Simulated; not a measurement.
# Run record: elastic constants by finite strains of Li$_{3}$Bi (Fm-3m)

Level of theory: PBEsol, all-electron LAPW, scalar-relativistic.

The cell comes from a PAW relaxation under the same functional.

The structure is one entry of a database and needn't be the stable phase.

Command:

```sh
dft run input.yaml --threads 2 --pin off --max-ram 5120MiB --backend cpu --events-out ev --progress --plain --runs-dir out
```

Input file:

```yaml
crystal:
  lattice:
    - [0.0, 3.32628962055, 3.32628962055]
    - [3.32628962055, 0.0, 3.32628962055]
    - [3.32628962055, 3.32628962055, 0.0]
  atoms:
    - { symbol: Li, position: [0.75, 0.75, 0.75] }
    - { symbol: Li, position: [0.5, 0.5, 0.5] }
    - { symbol: Li, position: [0.25, 0.25, 0.25] }
    - { symbol: Bi, position: [0.0, 0.0, 0.0] }
kpoints:
  mp_grid: { grid: [6, 6, 6] }
scf:
  occupations: { method: fixed }
hamiltonian:
  xc: pbesol
  pseudopotentials: { kind: all_electron, lapw: { basis_error: 0.001 } }
elastic:
  mode: relaxed_ion
  stencil: two_point
  amplitude: 0.005
```

The program printed:

```
Warning: RAYON_NUM_THREADS=2 ignored (pool sized by the plan → 2); use --threads N
LAPW: plane waves up to 6.614 Å⁻¹, error target 1.0e-3 eV per atom; small_component_spin mean_spin; Li in spheres of 1.106 Å, 3 of its electrons in bands, Dirac shells []; Bi in spheres of 1.688 Å, 37 of its electrons in bands, ...
Engine: dft, aarch64-unknown-linux-gnu
Pseudopotentials: kind: all_electron
Pseudopotential: Li, LAPW, valence charge 3, lapw/all_electron/scalar/gaussian/Li, Koelling and Harmon's equation, gaussian nucleus
Pseudopotential: Bi, LAPW, valence charge 37, lapw/all_electron/scalar/gaussian/Bi, Koelling and Harmon's equation, gaussian nucleus
Functional definition: PBEsol
  exchange = pbesol_x
  correlation = pbesol_c
davidson cushion auto → on  (no smearing: the cushion is to keep the highest requested band from converging to the state above it; pin scf.eigensolver.cushion to override)
Crystal: 4 atoms, lattice volume = 73.605 Å³
Basis set: ecut = 166.65294921892038 eV, 339 PW (Γ), exchange–correlation at level 2
Bands: 28, of which v1, the nominal top of the filled ones, is band 23 counted from 1 (22 counted from 0)
Symmetry: 48 space group operations
Space group: Fm-3m (ITA 225), of the structure as read, at distance tolerance 4.2e-5 Å
k-points: 16 of 216
Non-local potential: Li, projectors of the file, none
Non-local potential: Bi, projectors of the file, none
Initial density: superposition of atomic densities (chi_scale 0.1, normalization cell, long waves kept (reshape's long-wave potential 0.00 eV rms))
Initial wavefunctions: plane waves of lowest kinetic energy (no species holds an atomic orbital)
Functional: x = pbesol(κ = 0.804, μ = 0.12345679012345678), c = pbesol(β = 0.046)
iter 1 solved again at ethr=3.12e-4 eV; its pass at ethr=1.00e-1 eV (dr2=1.44e-1 eV) is discarded
SCF iter   1: F=—  HF=-586162.796992 eV  |F-HF|=—  |Δ(HF+E_count)|=         —  Δρ=8.70e-3  dr2=1.43e-1  ethr=3.12e-4  ⟨swp⟩=2.4  Hψ=2875  notcnv=0
[... 131 lines left out ...]
  atom   2  Li    -0.00000000     0.00000000     0.00000000
  atom   3  Li    -0.00000000     0.00000000    -0.00000000
  atom   4  Bi    -0.00000000    -0.00000000    -0.00000000
  max |Σ_I F_I| component: 5.78e-18 eV/Å
--- Stress (GPa, compression-positive) ---
       -0.013715       0.000000       0.000000
        0.000000      -0.013715       0.000000
        0.000000       0.000000      -0.013715
  P = ⅓ Tr σ = -0.0137 GPa (-0.137 kbar)
--- Elastic constants: 2 strain directions × 2 members + reference (group order 48) ---
  dense FFT box of the reference and of every strained cell: 20×20×20
  strains applied: 11, 23; error gains: componentwise 1.00 (the most a stress slope's error grows in a printed constant), spectral 1.73 (1 for all six strains in a standard setting)
  C = ∂σ_k/∂η_j (tension-positive GPa; Voigt order 11 22 33 23 13 12):
        41.459     23.847     23.847      0.000     -0.000     -0.000
        23.847     41.459     23.847     -0.000      0.000     -0.000
        23.847     23.847     41.459     -0.000      0.000      0.000
        -0.000      0.000      0.000     43.427      0.000     -0.000
         0.000     -0.000     -0.000     -0.000     43.427      0.000
         0.000     -0.000      0.000     -0.000     -0.000     43.427
  reference stress σ⁰ (GPa):      0.014      0.014      0.014     -0.000     -0.000     -0.000
  no Pulay correction (none for the plane-wave cutoff is built on LAPW): the batch's stresses and constants are at fixed plane waves
  C* (energy form; C + prestress term) asymmetry max|C*_kj − C*_jk| = 7.105e-15 GPa — a small one proves nothing (zero by symmetry where the batch's group is 432, −43m or m−3m); a large one is finite-difference/SCF noise where ...
  moduli (Voigt/Reuss/Hill, GPa): K = 29.72/29.72/29.72   G = 29.58/16.88/23.23   E = 55.28   ν = 0.190
  mechanically stable: yes (min eigenvalue of sym C = 17.61 GPa)
  where every solve meets its electron count the energy-path curvature estimates C_jj along a normal strain and C_jj − ¼(σ⁰_aa + σ⁰_bb) along a shear (ab), closely only under elastic.basis: deformed
  strain η (Voigt 11):  stress-route row diagonal C_11 = 41.46 GPa, energy-path curvature d²(F+E_count)/dδ²/Ω₀ = 41.45 GPa
         δ    σ_11 (GPa)             F (eV)   n_scf  n_hpsi   n_pw
    -5.000e-3      -0.1971     -586162.7231257       7   24908    370   relax 0 steps, max|allowed force component| 2.78e-17 eV/Å
     5.000e-3       0.2175     -586162.7230677       7   24789    370   relax 0 steps, max|allowed force component| 2.78e-17 eV/Å
  strain η (Voigt 23):  stress-route row diagonal C_44 = 43.43 GPa, energy-path curvature d²(F+E_count)/dδ²/Ω₀ = 43.42 GPa
         δ    σ_23 (GPa)             F (eV)   n_scf  n_hpsi   n_pw
    -5.000e-3      -0.2171     -586162.7230854       3   14913    370   relax 3 steps, max|allowed force component| 4.34e-8 eV/Å
     5.000e-3       0.2171     -586162.7230854       3   14913    370   relax 2 steps, max|allowed force component| 1.89e-9 eV/Å
```

Self-consistency was reached.

### Elastic constants

Elastic constants of a crystal by Kohn-Sham DFT: slopes of the stress over finite engineering strains of the given cell, Voigt indices, Cartesian axes as in the input.

```
Pressure at rest         : -0.014 GPa
Least elastic eigenvalue : 17.61 GPa
Elastically stable       : yes
```

```
index  elastic (GPa)
   11          41.46
   12          23.85
   44          43.43
```

**Strained cells**

Stress of each strained cell less that at rest, tension positive.

```
strain component  strain  stress xx (GPa)  stress yy (GPa)  stress zz (GPa)  stress yz (GPa)  stress xz (GPa)  stress xy (GPa)  relaxation steps
              xx  -0.005          -0.2108          -0.1207          -0.1207                0                0                0                 0
              xx   0.005           0.2038           0.1178           0.1178                0                0                0                 0
              yz  -0.005          -0.0008          -0.0011          -0.0011          -0.2171                0                0                 3
              yz   0.005          -0.0008          -0.0011          -0.0011           0.2171                0                0                 2
```

Elastic moduli:

Hill averages of a grain aggregate, Debye temperature from the mean sound speed over directions.

```
Bulk modulus                     : 29.72 GPa
Shear modulus                    : 23.23 GPa
Young modulus                    : 55.28 GPa
Poisson ratio                    : 0.1899
Bulk over shear modulus          : 1.279
Elastic anisotropy index         : 3.761
Least young modulus              : 24.04 GPa
Largest young modulus            : 87.61 GPa
Longitudinal sound speed         : 3422 m/s
Transverse sound speed           : 2117 m/s
Elastic debye temperature        : 248.3 K
Linear compressibility (x, y, z) : 11.22, 11.22, 11.22 1/TPa
Zener ratio                      : 4.931
Cauchy pressure                  : -19.58 GPa
```

Keep in mind: no spin-orbit coupling on heavy atoms.

It took 46 s on 2 threads of Arm Neoverse V1, on a shared host, peak memory 0.36 GiB.
